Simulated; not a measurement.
Ta: the change of pressure with volume scale

Results calculated with an electronic-structure code, not measured. Periodic Kohn-Sham DFT of a crystal at fixed atoms, scaled to volume_scale times the given cell; pressure positive in compression, energy less spherical unpolarised free atoms, largest_vzz the field gradient of largest size among the nuclei.

The cell before it is scaled or strained (space group Fm-3m, No. 225):
```
CELL_PARAMETERS angstrom
0.00000 2.11000 2.11000
2.11000 0.00000 2.11000
2.11000 2.11000 0.00000
ATOMIC_POSITIONS crystal
Ta 0.00000 0.00000 0.00000
```

Settings of every row: method all-electron PAW; functional PBE; relativity scalar; k mesh 15x15x15; filling fermi-dirac; smearing width 0.08 eV; nucleus gaussian.

Atom start moment: 0 on all atoms.

Limits: no spin-orbit coupling on heavy atoms.

| row | volume scale | V (Å³/atom) | pressure (GPa) |
| --- | --- | --- | --- |
| 1 | 0.94 | 17.661 | 13.731 |
| 2 | 0.96 | 18.036 | 8.922 |
| 3 | 0.98 | 18.412 | 4.548 |
| 4 | 0.99 | 18.6 | 2.512 |
| 5 | 1.01 | 18.976 | -1.286 |
| 6 | 1.02 | 19.164 | ? |
| 7 | 1.04 | 19.539 | -6.358 |

Question: what pressure should row 6 give?

Worked fit of pressure. Take u = (V_r/V)^(2/3) − 1 with V_r = 18.506 Å³ an atom, which is twice the finite (Eulerian) strain; such expansions in the strain, on which the Birch-Murnaghan equation of state is built, carry the rest volume and the bulk modulus. The shown rows have u = 0.03165, 0.0173, 0.0034, -0.00337, -0.01658, -0.03556. Least squares give pressure = 3.5172 + 300.587 × u + 672.67 × u² + 824 × u³ GPa; a parabola predicts inner rows, each left out in turn, worse (root mean square 0.0096 against 0.0018 GPa). The rows lie off it by 0.000, -0.001, 0.001, 0.000, -0.001, 0.000. The pressure vanishes at u = -0.0120, or V = 18.84 Å³ an atom, and there the bulk modulus at fixed shape and fractions is B = −V dP/dV = (2/3)(1 + u) dP/du = 188 GPa. The withheld row has u = -0.02302, so the fit gives 3.5172 + 300.587 × (-0.02302) + 672.67 × (-0.02302)² + 824 × (-0.02302)³ = -3.056 GPa.

The calculation gave -3.056 GPa. The fit meets it to the printed digit.

Run times: 7 timed runs behind this took 6.4 to 7.8 s of wall time each (median 6.5 s), on one thread of Intel Xeon 6975P-C (Granite Rapids). Launch command: `dft run input.yaml --threads 1 --pin off --max-ram 3072MiB --backend cpu --events-out ev --progress --plain --runs-dir out`. The hosts were shared, and the program was a development build.
